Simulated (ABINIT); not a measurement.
The system is TiAu.

```
CELL_PARAMETERS angstrom
4.61507 0.00000 0.00000
0.00000 2.95519 0.00000
0.00000 0.00000 4.94751
ATOMIC_POSITIONS crystal
Au 0.75000 0.50000 0.67589
Au 0.25000 0.50000 0.32411
Ti 0.75000 0.00000 0.17981
Ti 0.25000 0.00000 0.82019
```

The cell is a database's computed one.

- Program: ABINIT 10.8.3 (patched build)
- Task: relaxation of cell and atoms
- Functional: PBEsol
- Potentials or basis: JTH PAW PBE v2.0
- Cutoff: 544 eV
- k mesh: 5 × 8 × 5
- Occupations: fermi-dirac, width 0.05 eV
- Spin: no spin polarisation

At the start: pressure -5.7 GPa; volume 16.87 Å³/atom.

Question: Where does the relaxation end?

Answer: Over 14 steps the energy falls by 23.4 meV/atom and the volume is 16.23 Å³/atom (-3.8 %); space group Pmma (No. 51, to 0.05 Å).

The path:
```tsv
step	energy change (eV)	largest force (eV/Å)	pressure (GPa)	volume (Å³)
1	0.0000	0.3006	-5.66	67.48
2	-0.0392	0.2413	-3.24	66.31
3	-0.0702	0.1260	1.32	64.39
4	-0.0767	0.1041	1.32	64.38
5	-0.0929	0.0182	0.32	64.77
6	-0.0935	0.0309	-0.05	64.90
7	-0.0935	0.0280	0.00	64.88
8	-0.0936	0.0133	0.12	64.85
9	-0.0937	0.0128	0.11	64.86
10	-0.0937	0.0120	0.03	64.89
11	-0.0937	0.0100	-0.01	64.91
12	-0.0937	0.0066	-0.03	64.92
13	-0.0937	0.0028	-0.03	64.91
14	-0.0937	0.0009	-0.01	64.91
```

Final structure:
```xyz
4
Lattice="4.6444 0.0000 0.0000 0.0000 2.8275 0.0000 0.0000 0.0000 4.9426" Properties=species:S:1:pos:R:3 pbc="T T T"
Au    3.4833    1.4138    3.3610
Au    1.1611    1.4138    1.5815
Ti    3.4833    0.0000    0.9154
Ti    1.1611    0.0000    4.0272
```

Caveat: the PAW data sets were made with another functional, which shifts forces and pressure a little.

Timing: the PBEsol cell relaxation behind this (4 atoms in its input) took 9.2 min (wall time) on 4 MPI ranks of Arm Neoverse V1. Launch command: `mpirun --bind-to none -np 4 abinit run.abi > log 2>&1`. The host was shared, so the time is rough.
